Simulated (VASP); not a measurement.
Crystal: SiC (Moissanite 3C).

```
Si C
1.0
     0.00000    2.17900    2.17900
     2.17900    0.00000    2.17900
     2.17900    2.17900    0.00000
Si C
1 1
Direct
  0.00000 0.00000 0.00000
  0.75000 0.75000 0.75000
```

Program: VASP 6.6.1. Alike in all runs: task band structure; potentials or basis VASP PAW PBE potentials, release 64 (Si, C); no spin polarisation; cell as given; k mesh 5 × 5 × 5; cutoff (eV) 520; smearing fermi-dirac 0.05 eV; the mesh is coarse, so values aren't converged.

**Question.** Order these runs on this cell by their pressure, lowest first.
A. level r2SCAN50; grid for exact exchange (PRECFOCK) Fast
B. level B3LYP; grid for exact exchange (PRECFOCK) Normal
C. level SCAN0; grid for exact exchange (PRECFOCK) Fast
D. level r2SCANh; grid for exact exchange (PRECFOCK) Fast
E. level PBE-EpsX; grid for exact exchange (PRECFOCK) Fast; share of exact exchange 0.1429

**Answer.** A (-7.2 GPa), C (-4.2 GPa), D (-1.8 GPa), E (0.3 GPa), B (3.0 GPa).

Caveats: all runs use coarse meshes; an unscreened hybrid on a path of extra k points without a Coulomb cutoff has errors near the mesh points, so the bands along the path aren't reliable; the PAW data sets were made with another functional, which shifts forces and pressure a little.

Runs at the PBE level aren't shown here.

Wall time of the runs with 2 atoms in the input: r2SCANh band structure, 2.6 min; PBE-EpsX band structure, 2.6 min; SCAN0 band structure, 2.7 min; B3LYP band structure, 5.6 min; r2SCAN50 band structure, 5.8 min. They ran on one MPI rank of various Intel Xeon processors. Launch command: `mpirun -np 1 vasp_std > vasp.out`. Each time covers all that its run computed. The hosts were shared with other jobs, which can slow a run.
